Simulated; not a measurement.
BaO: band structure with PBE

Crystal: BaO.

```
CELL_PARAMETERS angstrom
0.00000 2.75000 2.75000
2.75000 0.00000 2.75000
2.75000 2.75000 0.00000
ATOMIC_POSITIONS crystal
Ba 0.00000 0.00000 0.00000
O 0.50000 0.50000 0.50000
```

```yaml
Program: an electronic-structure code
Task: band structure
Functional: PBE
Potentials_or_basis: built-in PAW
Cutoff: "420 eV (not typed: the program's choice for these potentials)"
k_mesh: 8 × 8 × 8
Occupations: fermi-dirac, width 0.05 eV
Spin: no spin polarisation
Path: "[[\"G\", \"X\", \"W\", \"K\", \"G\", \"L\", \"U\", \"W\", \"L\", \"K\"], [\"U\", \"X\"]]"
Points_for_each_segment_of_the_path: 14
```

- Pressure: 3.0 GPa
- Band gap on the k mesh: 1.97 eV, direct
- Band gap along the path: 1.97 eV, direct

Levels at the corners of the path, in eV from the valence-band top:
| point | band 5 | band 6 | band 7 | band 8 | band 9 | band 10 | band 11 | band 12 |
| --- | --- | --- | --- | --- | --- | --- | --- | --- |
| Γ | -10.29 | -0.52 | -0.52 | -0.52 | 3.69 | 4.73 | 4.73 | 4.73 |
| X | -10.92 | -0.26 | -0.26 | 0.00 | 1.97 | 6.10 | 8.49 | 9.05 |
| W | -10.37 | -1.44 | -0.23 | -0.23 | 4.52 | 4.52 | 6.98 | 9.38 |
| K | -10.75 | -1.01 | -0.83 | -0.16 | 3.37 | 6.42 | 7.14 | 8.21 |
| Γ | -10.29 | -0.52 | -0.52 | -0.52 | 3.69 | 4.73 | 4.73 | 4.73 |
| L | -10.42 | -2.06 | -1.57 | -1.57 | 4.98 | 7.27 | 7.27 | 7.43 |
| U | -10.75 | -1.01 | -0.83 | -0.16 | 3.37 | 6.42 | 7.14 | 8.21 |
| W | -10.37 | -1.44 | -0.23 | -0.23 | 4.52 | 4.52 | 6.98 | 9.38 |
| L | -10.42 | -2.06 | -1.57 | -1.57 | 4.98 | 7.27 | 7.27 | 7.43 |
| K | -10.75 | -1.01 | -0.83 | -0.16 | 3.37 | 6.42 | 7.14 | 8.21 |
| U | -10.75 | -1.01 | -0.83 | -0.16 | 3.37 | 6.42 | 7.14 | 8.21 |
| X | -10.92 | -0.26 | -0.26 | 0.00 | 1.97 | 6.10 | 8.49 | 9.05 |

Run time: 2 s on 2 threads of Intel(R) Xeon(R) Platinum 8259CL CPU @ 2.50GHz (Skylake/Cascade Lake) (shared host), peak memory 0.36 GiB.

Caveat: spin-orbit coupling is left out, which moves the levels of the heavy elements. As with any semilocal functional, this PBE gap is likely too small.
